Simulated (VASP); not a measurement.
# K (P-1) in VASP: reference runs

How does K come out in PBE? The cell is run as given.

All numbers are computed with VASP 6.6.1; they aren't measurements. Logs are shortened: lines on timing, memory, paths and dates and some standing lists are left out, and cuts for length are marked.

### 1 The cell of the first run

The typed cell holds 2 atoms: a = 4.797 Å, b = 4.797 Å, c = 8.308 Å, α = 73.22°, β = 73.22°, γ = 60.00°.

This isn't the form of K at room conditions, which is bcc.

### 2 Single point, PBE (a zone-boundary wave of random shape, sigma 0.15 Å)

INCAR

```
PREC = Accurate
ENCUT = 520
EDIFF = 1E-7
ISMEAR = -1
SIGMA = 0.05
LREAL = F
LASPH = T
NELM = 80
ALGO = Normal
ISIF = 2
LWAVE = F
LCHARG = F
GGA = PE
NBANDS = 16
```

KPOINTS

```
regular mesh
0
Gamma
  7 7 4
```

POSCAR

```
K
1.0
    0.0000000000     -3.3918728200     -3.3918728200
   -3.3918728200      0.0000000000     -3.3918728200
    3.3918728200      3.3918728200     -6.7837456400
K
2
Direct
    0.5143608800      0.4697265700      0.4854802800
    0.9856391200      0.0302734300      0.0145197200
```

Potentials or basis: VASP PAW PBE potentials, release 64 (K_sv).

The run is started by

```bash
$ cat potpaw_PBE.64/K_sv/POTCAR > POTCAR
$ mpirun -np 1 vasp_std > vasp.out
```

OUTCAR:

```text
PREC = Accurate
   ENCUT = 520
   EDIFF = 1E-7
   ISMEAR = -1
   LREAL = F
   LASPH = T
   NELM = 80
   ISIF = 2
   GGA = PE

 ion  position               nearest neighbor table
   1  0.514  0.470  0.485-
   2  0.986  0.030  0.015-

  LATTYP: Found a trigonal (rhomboedric) cell.
 ALAT       =     8.3083576814
 COS(alpha) =     0.8333333333

  Lattice vectors:

 A1 = (   3.3918728200,   6.7837456400,  -3.3918728200)
 A2 = (   6.7837456400,   3.3918728200,  -3.3918728200)
 A3 = (   3.3918728200,   3.3918728200,  -6.7837456400)

Analysis of symmetry for initial positions (statically):
=====================================================================
 Subroutine PRICEL returns:
 Original cell was already a primitive cell.

 Routine SETGRP: Setting up the symmetry group for a
 trigonal (rhombohedral) supercell.

 Subroutine GETGRP returns: Found  2 space group operations
 (whereof  1 operations were pure point group operations)
 out of a pool of 12 trial point group operations.

The static configuration has the point symmetry C_1 .
 The point group associated with its full space group is S_2 .

Analysis of symmetry for dynamics (positions and initial velocities):
=====================================================================
 Subroutine PRICEL returns:
 Original cell was already a primitive cell.

 Routine SETGRP: Setting up the symmetry group for a
 trigonal (rhombohedral) supercell.

 Subroutine GETGRP returns: Found  2 space group operations
 (whereof  1 operations were pure point group operations)
 out of a pool of 12 trial point group operations.

The dynamic configuration has the point symmetry C_1 .
 The point group associated with its full space group is S_2 .

 Subroutine INISYM returns: Found  2 space group operations
 (whereof  1 operations are pure point group operations),
 and found     1 'primitive' translations

----------------------------------------------------------------------------------------

                                     Primitive cell

  volume of cell :     156.0913

  direct lattice vectors                    reciprocal lattice vectors
     0.000000000 -3.391872820 -3.391872820     0.073705594 -0.221116781 -0.073705594
    -3.391872820  0.000000000 -3.391872820    -0.221116781  0.073705594 -0.073705594
     3.391872820  3.391872820 -6.783745640     0.073705594  0.073705594 -0.073705594

  length of vectors
     4.796832544  4.796832544  8.308357681     0.244453799  0.244453799  0.127661833

  position of ions in fractional coordinates (direct lattice)
     0.514360880  0.469726570  0.485480280
     0.985639120  0.030273430  0.014519720

  ion indices of the primitive-cell ions
   primitive index   ion index
                 1           1
                 2           2

----------------------------------------------------------------------------------------

 KPOINTS: regular mesh

Automatic generation of k-mesh.
 Grid dimensions read from file:
 generate k-points for:    7    7    4

 Generating k-lattice:

  Cartesian coordinates                     Fractional coordinates (reciprocal lattice)
     0.010529371 -0.031588112 -0.010529371     0.142857143  0.000000000  0.000000000
    -0.031588112  0.010529371 -0.010529371     0.000000000  0.142857143  0.000000000
     0.018426398  0.018426398 -0.018426398     0.000000000  0.000000000  0.250000000

  Length of vectors
     0.034921971  0.034921971  0.031915458

  Shift w.r.t. Gamma in fractional coordinates (k-lattice)
     0.000000000  0.000000000  0.000000000

 -----------------------------------------------------------------------------
|                                                                             |
|           W    W    AA    RRRRR   N    N  II  N    N   GGGG   !!!           |
|           W    W   A  A   R    R  NN   N  II  NN   N  G    G  !!!           |
|           W    W  A    A  R    R  N N  N  II  N N  N  G       !!!           |
|           W WW W  AAAAAA  RRRRR   N  N N  II  N  N N  G  GGG   !            |
|           WW  WW  A    A  R   R   N   NN  II  N   NN  G    G                |
|           W    W  A    A  R    R  N    N  II  N    N   GGGG   !!!           |
|                                                                             |
|     Your reciprocal lattice and k-lattice belong to different lattice       |
|     classes:                                                                |
|                                                                             |
|        The reciprocal lattice is rhombohedral (trigonal),                   |
|        whereas your k-lattice is base-centered monoclinic.                  |
|                                                                             |
|     Results are often still useful ...                                      |
|                                                                             |
 -----------------------------------------------------------------------------

 WARNING: IBZKPT: internal override: KBLOWUP is changed to .FALSE.
      ... skipping the blow-up phase ...

 Subroutine IBZKPT returns following result:
 ===========================================

 Found     99 irreducible k-points:

 Following reciprocal coordinates:
            Coordinates               Weight
  0.000000  0.000000  0.000000      1.000000
  0.142857  0.000000 -0.000000      2.000000
  0.285714  0.000000  0.000000      2.000000
  0.428571  0.000000  0.000000      2.000000
  0.000000  0.142857 -0.000000      2.000000
  0.142857  0.142857 -0.000000      2.000000
[... 16 lines left out ...]
 -0.428571  0.428571  0.000000      2.000000
 -0.285714  0.428571  0.000000      2.000000
 [... further k-points ...]
   k-points           NKPTS =     99   k-points in BZ     NKDIM =     99   number of bands    NBANDS=     16
   number of dos      NEDOS =    301   number of ions     NIONS =      2
   total plane-waves  NPLWV =  82944
   dimension x,y,z NGX =    36 NGY =   36 NGZ =   64
   dimension x,y,z NGXF=    72 NGYF=   72 NGZF=  128
   ions per type =               2
   NGX,Y,Z   is equivalent  to a cutoff of  12.48, 12.48, 12.81 a.u.
   NGXF,Y,Z  is equivalent  to a cutoff of  24.95, 24.95, 25.61 a.u.
 SYSTEM =  unknown system
   PREC   = accura    normal or accurate (medium, high low for compatibility)
   ISTART =      0    job   : 0-new  1-cont  2-samecut
   ICHARG =      2    charge: 1-file 2-atom 10-const
   ISPIN  =      1    spin polarized calculation?
   LNONCOLLINEAR =      F non collinear calculations
   LSORBIT =      F    spin-orbit coupling
   LASPH  =      T    aspherical Exc in radial PAW
   ENCUT  =  520.0 eV  38.22 Ry    6.18 a.u.   8.92  8.92 15.45*2*pi/ulx,y,z
   NELM   =     80;   NELMIN=  2; NELMDL= -5     # of ELM steps
   EDIFF  = 0.1E-06   stopping-criterion for ELM
   LREAL  =      F    real-space projection
   EDIFFG = 0.1E-05   stopping-criterion for IOM
   NSW    =      0    number of steps for IOM
   IBRION =     -1    ionic relax: 0-MD 1-quasi-New 2-CG
   NFREE  =      0    steps in history (QN), initial steepest desc. (CG)
   ISIF   =      2    stress and relaxation
   ISYM   =      2    0-nonsym 1-usesym 2-fastsym
   POTIM  = 0.5000    time-step for ionic-motion
   TEBEG  =    0.0;   TEEND  =   0.0 temperature during run
   PSTRESS=    0.0 pullay stress
   NELECT =      18.0000    total number of electrons
   NUPDOWN=      -1.0000    fix difference up-down
   EMIN   =  10.00;   EMAX   =-10.00  energy-range for DOS
   EFERMI =   0.00;   METHOD = LEGACY
   ISMEAR =    -1;   SIGMA  =   0.05  broadening in eV -4-tet -1-fermi 0-gaus
   EFERMI_NEDOS =   21; number of points for ismear=-14 and -15
   IALGO  =     38    algorithm
   IMIX   =      4    mixing-type and parameters
     AMIX     =   0.40;   BMIX     =  1.00
     AMIX_MAG =   1.60;   BMIX_MAG =  1.00
  volume/ion in A,a.u.               =      78.05       526.68
  Fermi-wavevector in a.u.,A,eV,Ry     =   0.796843  1.505815  8.639139  0.634959
  Thomas-Fermi vector in A             =   1.903445
   LORBIT       =      0    0 simple, 1 ext, 2 COOP (PROOUT), +10 PAW based schemes
   GGA     = PE    functional components
   LHFCALC =     F    Hartree Fock is set to
   AEXX    =    0.0000 exact exchange contribution
   IVDW    =     0    specifies the selected vdW correction
   LEPSILON=     F    determine dielectric tensor
   LRPA    =     F    only Hartree local field effects (RPA)
 non-spin polarized calculation
  energy-cutoff  :      520.00
  volume of cell :      156.09
 maximum number of plane-waves:      4241
   NGX = 17   NGY = 17   NGZ = 31

 number of electron      18.0000002 magnetization

 Free energy of the ion-electron system (eV)
  ---------------------------------------------------
  ext. energy  EPLUGINS =         0.00000000
  ---------------------------------------------------
  free energy    TOTEN  =        -2.09430449 eV

  energy without entropy =       -2.08389573  energy(sigma->0) =       -2.08910011

 E-fermi :  -0.2369     XC(G=0):  -5.5065

 val. band max:       -0.2609156890   @ k =   0.0000  -0.4286   0.2500
 cond. band min:      -0.2295145337   @ k =  -0.1429   0.2857   0.5000
 fundamental gap:      0.0314011554
 Fermi energy:        -0.2368580572

 k-point     1 :       0.0000    0.0000    0.0000
  band No.  band energies     occupation
      1     -32.4139      2.00000
      2     -32.4105      2.00000
      3     -15.9255      2.00000
      4     -15.8768      2.00000
      5     -15.8738      2.00000
      6     -15.8673      2.00000
[... 8 lines left out ...]
     15       3.8931      0.00000
     16       3.9589      0.00000

 k-point     2 :       0.1429    0.0000   -0.0000
  band No.  band energies     occupation
      1     -32.4134      2.00000
      2     -32.4103      2.00000
      3     -15.9219      2.00000
      4     -15.8832      2.00000
      5     -15.8770      2.00000
      6     -15.8750      2.00000
[... 8 lines left out ...]
     15       3.9389      0.00000
     16       3.9869      0.00000
[... 387 lines left out ...]
      5     -15.8939      2.00000
      6     -15.8870      2.00000
[... 8 lines left out ...]
     15       3.6723      0.00000
     16       4.0174      0.00000

 k-point    24 :      -0.2857    0.4286    0.0000
  band No.  band energies     occupation
      1     -32.4107      2.00000
      2     -32.4098      2.00000
      3     -15.9143      2.00000
      4     -15.9104      2.00000
      5     -15.8996      2.00000
      6     -15.8904      2.00000
[... 8 lines left out ...]
     15       3.4556      0.00000
     16       3.6939      0.00000

 [... further k-points ...]
[... 5 lines left out ...]
  --------------------------------------------------------------------------------------
  -------------------------------------------------------------------------------------
  Total       -0.1558383     -0.1173858     -0.1976020      0.0446763     -0.0735657     -0.0339908
  in kB       -1.5995803     -1.2048905     -2.0282584      0.4585740     -0.7551052     -0.3488941
  external PRESSURE =      -1.6109097 kB  Pullay stress =       0.0000000 kB

 VOLUME and BASIS-vectors are now :
 -----------------------------------------------------------------------------
  energy-cutoff  :      520.00
  volume of cell :      156.09
      direct lattice vectors                 reciprocal lattice vectors
     0.000000000 -3.391872820 -3.391872820     0.073705594 -0.221116781 -0.073705594
    -3.391872820  0.000000000 -3.391872820    -0.221116781  0.073705594 -0.073705594
     3.391872820  3.391872820 -6.783745640     0.073705594  0.073705594 -0.073705594

 POSITION                                       TOTAL-FORCE (eV/Angst)
 -----------------------------------------------------------------------------------
      0.05343     -0.09796     -6.63127         0.030223      0.052607     -0.059055
     -0.05343     -3.29391     -3.54434        -0.030223     -0.052607      0.059055
 -----------------------------------------------------------------------------------
    total drift:                               -0.000000     -0.000000      0.000000

  FREE ENERGIE OF THE ION-ELECTRON SYSTEM (eV)
  ---------------------------------------------------
  free  energy   TOTEN  =        -2.0943044914 eV

  energy  without entropy=       -2.0838957288  energy(sigma->0) =       -2.08910011
```

Run time: 90 s. Hardware: 1 thread of Intel Xeon 6975P-C (Granite Rapids), shared host; peak memory 0.38 GiB.

Results:

* Free energy: -2.0943 eV
* Pressure: -0.2 GPa
* Largest force: 0.085 eV/Å
* Band gap on the k mesh: none (metal or under the smearing width)

Forces in eV/Å, atoms in the order of the input:
```
K    0.030  0.053 -0.059
K   -0.030 -0.053  0.059
```

Stress tensor (GPa, compression positive):
```
-0.16  0.05 -0.03
 0.05 -0.12 -0.08
-0.03 -0.08 -0.20
```

Levels at points of the mesh, in eV from the Fermi level:
```csv
k point,band 7,band 8,band 9,band 10,band 11,band 12
"(0.00, 0.00, 0.00)",-15.63,-15.63,-2.08,0.31,0.53,3.93
"(0.00, 0.00, 0.50)",-15.63,-15.63,-1.47,-1.32,2.54,2.85
```
